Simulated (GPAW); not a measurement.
Crystal: MnRh.

```
Rh Mn
1.0
     3.04400    0.00000    0.00000
     0.00000    3.04400    0.00000
     0.00000    0.00000    3.04400
Rh Mn
1 1
Direct
  0.50000 0.50000 0.50000
  0.00000 0.00000 0.00000
```

* Program: GPAW 26.7.0
* Task: relaxation of cell and atoms
* Functional: PBEsol
* Dispersion: D3
* Potentials or basis: PAW data sets generated in the run's folder for this functional
* Cutoff: 600 eV
* Basis: pw
* k mesh: 9 × 9 × 9
* Occupations: fermi-dirac, width 0.05 eV
* Spin: collinear spin, ferromagnetic start
* Starting moments: [0.6, 4.0] μB

At the start: pressure -13.0 GPa; volume 14.10 Å³/atom.

**Question.** Where does the relaxation end?

**Answer.** Over 4 steps the energy falls by 42.6 meV/atom and the volume is 13.13 Å³/atom (-6.9 %); space group Pm-3m (No. 221, to 0.05 Å); moment 4.00 μB per cell.

The path:
| step | energy change (eV) | largest force (eV/Å) | pressure (GPa) | volume (Å³) |
| --- | --- | --- | --- | --- |
| 1 | 0.0000 | 0.0000 | -12.97 | 28.21 |
| 2 | -0.0475 | 0.0000 | -9.08 | 27.52 |
| 3 | -0.0847 | 0.0000 | 1.17 | 26.11 |
| 4 | -0.0852 | 0.0000 | -0.03 | 26.26 |

Final structure:
```
CELL_PARAMETERS angstrom
2.97229 0.00000 0.00000
0.00000 2.97229 0.00000
0.00000 0.00000 2.97229
ATOMIC_POSITIONS crystal
Rh 0.50000 0.50000 0.50000
Mn 0.00000 0.00000 0.00000
```

Caveat: each step starts from the last one's moments, so a moment once lost doesn't come back; the real-space grid changes only in steps as the cell moves; pairwise dispersion overbinds metals, which lowers pressure and volume.

Cost: the PBEsol+D3 cell relaxation behind this (2 atoms in its input) took 2.3 min of wall time on one thread of Arm Neoverse V2. The host was shared with other jobs, which can slow a run.
